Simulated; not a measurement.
# ZnCd3S4 in 7 trial structures

ZnCd3S4 was placed in 7 structures, taken from a database of computed structures, borrowed from other compounds or built from prototypes, and relaxed with PBEsol and then r2SCAN+rVV10, symmetry kept. Energies are static, from a final single point; gaps are the least over its mesh and special points. Computed values for non-magnetic cells; some structures come from databases, others from prototypes and may be hypothetical.

```tsv
start	ends in	volume (Å³/atom)	energy, r2SCAN+rVV10 (meV/atom)	gap, r2SCAN+rVV10 (eV)	shaken (PBEsol)
MgZn3O4 type (No. 8)	Cm	23.51	6	1.72	returns (16 atoms)
MgZn3S4 type (No. 6)	Pm	23.50	3	1.72	returns (16 atoms)
NbTl3S4 type (No. 217)	I-43m	18.83	287	0.26	falls 298 meV
database cell P-43m (8 atoms)	P-43m	23.48	0	1.72	returns (16 atoms)
AlGa3N4 type (No. 6)	Pm	23.50	3	1.72	returns (16 atoms)
SrPb3S4 type (No. 166)	R-3m	18.98	101	0.59	falls 26 meV
CaCd3O4 type (No. 65)	Cmmm	19.23	104	0.72	falls 140 meV
```
Energies count from the lowest cell; the last column tells what a randomly displaced small cell does when relaxed without symmetry, which tests only the distortions that fit it.

The two lowest cells, from database cell P-43m (8 atoms) and AlGa3N4 type (No. 6), differ by 3 meV an atom, too little for a functional to decide. With PBEsol some shaken cells land within 15 meV an atom of the lowest symmetric one. Other structures, not tried here, could lie lower.

The start from MgZn3S4 type (No. 6) relaxes into the same structure as AlGa3N4 type (No. 6). The falls are PBEsol's, in meV an atom on the shaken cell's own mesh; a cell that falls isn't a minimum, and its place in the table may change once it distorts.

The cells in order of energy (the first three):
- database cell P-43m (8 atoms): P-43m, 23.48 Å³ an atom. Zn is surrounded by 4 S at 2.34 Å; Cd is surrounded by 4 S at 2.53 Å; S is surrounded by 1 Zn at 2.34 Å and 3 Cd at 2.53 Å.
- AlGa3N4 type (No. 6): Pm, 23.50 Å³ an atom. Zn has 4 S at 2.33–2.39 Å; Cd has 4 S at 2.50–2.53 Å; Cd has 4 S at 2.51–2.54 Å; Cd has 4 S at 2.53–2.56 Å; S has 1 Zn at 2.34 Å and 3 Cd at 2.53–2.54 Å; S has 2 Zn at 2.39 Å and 2 Cd at 2.54–2.56 Å; S has 4 Cd at 2.50–2.53 Å; S has 1 Zn at 2.33 Å and 3 Cd at 2.51–2.52 Å.
- MgZn3O4 type (No. 8): Cm, 23.51 Å³ an atom. Zn is surrounded by 4 S at 2.35–2.39 Å; Cd is surrounded by 4 S at 2.51–2.56 Å; Cd is surrounded by 4 S at 2.50–2.54 Å; Cd is surrounded by 4 S at 2.50–2.53 Å; S is surrounded by 1 Zn at 2.35 Å and 3 Cd at 2.52–2.53 Å; S is surrounded by 4 Cd at 2.50–2.51 Å; S is surrounded by 2 Zn at 2.39 Å and 2 Cd at 2.53–2.56 Å; S is surrounded by 1 Zn at 2.35 Å and 3 Cd at 2.53–2.54 Å.

The lowest symmetric cell:
```
Zn Cd S
1.0
     5.72674    0.00000    0.00000
     0.00000    5.72674    0.00000
     0.00000    0.00000    5.72674
Zn Cd S
1 3 4
Direct
  0.00000 0.00000 0.00000
  0.00000 0.50000 0.50000
  0.50000 0.50000 0.00000
  0.50000 0.00000 0.50000
  0.76364 0.76364 0.23636
  0.76364 0.23636 0.76364
  0.23636 0.76364 0.76364
  0.23636 0.23636 0.23636
```

Spin-orbit coupling is left out.

Wall times: r2SCAN+rVV10 single point (7 runs, 8 atoms), 15 s to 2.3 min each on 2 threads; PBEsol relaxation (14 runs, 8 to 16 atoms), 10 s to 5.8 min each on 2 threads, plus one NVIDIA H100 GPU for 7 of the runs; r2SCAN+rVV10 relaxation (7 runs, 8 atoms), 40 s to 3.9 min each on 2 threads. They ran on 2 threads of AMD EPYC 7R13 (Zen 3), plus one NVIDIA H100 GPU for 7 of the runs. Each time covers all that its run computed. The hosts were shared, and the program was a development build.
